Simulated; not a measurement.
# InF3: the cell at several levels of theory

An exercise on one series of results from a longer session: the logs are not shown, and one member is left open.

Program: an electronic-structure code. PAW datasets, plane waves, zero pressure. (Simulation; spin polarisation is off.)

## The system as given

The symmetry is R-3c (No. 167, trigonal); conventional cell a = 5.410 Å, c = 14.378 Å, 15.19 Å³ an atom. Around In lie 6 F at 2.05 Å; around F lie 2 In at 2.05 Å.

Structure file:

```cif
data_structure
_symmetry_space_group_name_H-M 'P 1'
_symmetry_Int_Tables_number 1
_cell_length_a 5.7206
_cell_length_b 5.7206
_cell_length_c 5.7206
_cell_angle_alpha 56.443
_cell_angle_beta 56.443
_cell_angle_gamma 56.443
_cell_volume 121.49
loop_
_atom_site_label
_atom_site_type_symbol
_atom_site_fract_x
_atom_site_fract_y
_atom_site_fract_z
_atom_site_occupancy
In1 In 0.00000 0.00000 0.00000 1
In2 In 0.50000 0.50000 0.50000 1
F1 F 0.85840 0.64160 0.25000 1
F2 F 0.25000 0.85840 0.64160 1
F3 F 0.64160 0.25000 0.85840 1
F4 F 0.14160 0.35840 0.75000 1
F5 F 0.75000 0.14160 0.35840 1
F6 F 0.35840 0.75000 0.14160 1
```

Set-up of the first run:

input.yaml

```yaml
crystal:
  lattice:
    - [2.70515, 1.5618190807, 4.7925]
    - [-2.70515, 1.5618190807, 4.7925]
    - [0.0, -3.1236381614, 4.7925]
  atoms:
    - { symbol: In, position: [0.0, 0.0, 0.0] }
    - { symbol: In, position: [0.5, 0.5, 0.5] }
    - { symbol: F, position: [0.8584, 0.6416, 0.25] }
    - { symbol: F, position: [0.25, 0.8584, 0.6416] }
    - { symbol: F, position: [0.6416, 0.25, 0.8584] }
    - { symbol: F, position: [0.1416, 0.3584, 0.75] }
    - { symbol: F, position: [0.75, 0.1416, 0.3584] }
    - { symbol: F, position: [0.3584, 0.75, 0.1416] }
kpoints:
  mp_grid: { grid: [6, 6, 6] }
hamiltonian:
  xc: pbe
scf:
  occupations: { method: fermi_dirac, width: 0.02 }
relax:
  f_tol: 0.005
  cell: {}
output:
  write_density: true
  write_potential: true
  elf: true
  volumetric_format: npy
```

Launch:

```
> dft run input.yaml --threads 4 --pin off --max-ram 7372MiB --backend cpu --events-out ev --progress --plain --runs-dir out
```

Steps of the session up to this table: Relaxing with PBE; Relaxing with r2SCAN; Relaxing with PBEsol; LDA: cell and atoms.

One of the session's tables, all rows but one given; the rest of the session is left out.

```
 level  a (Å)   c (Å)  volume (Å³/atom)
   PBE  5.576  14.593            16.375
r2SCAN  5.297  14.601            14.783
PBEsol  5.419  14.461            15.322
   LDA      ?       ?                 ?
```

Estimate the missing values for LDA.

As computed: a (Å): 5.093; c (Å): 14.536; volume (Å³/atom): 13.605. In the column «a (Å)» it is the lowest.

The volume runs from LDA (least) to PBE (most), a spread of 20.4 %, or 6.4 % in length if all axes shared it alike.

Wall-clock times with 8 atoms in the input: PBEsol relaxation, 23 s; PBE relaxation, 27 s; LDA relaxation, 31 s; r2SCAN relaxation, 53 s. They ran on 4 threads of Arm Neoverse V1. Each time covers all that its run computed. The hosts were shared with other jobs. The program was a development build.
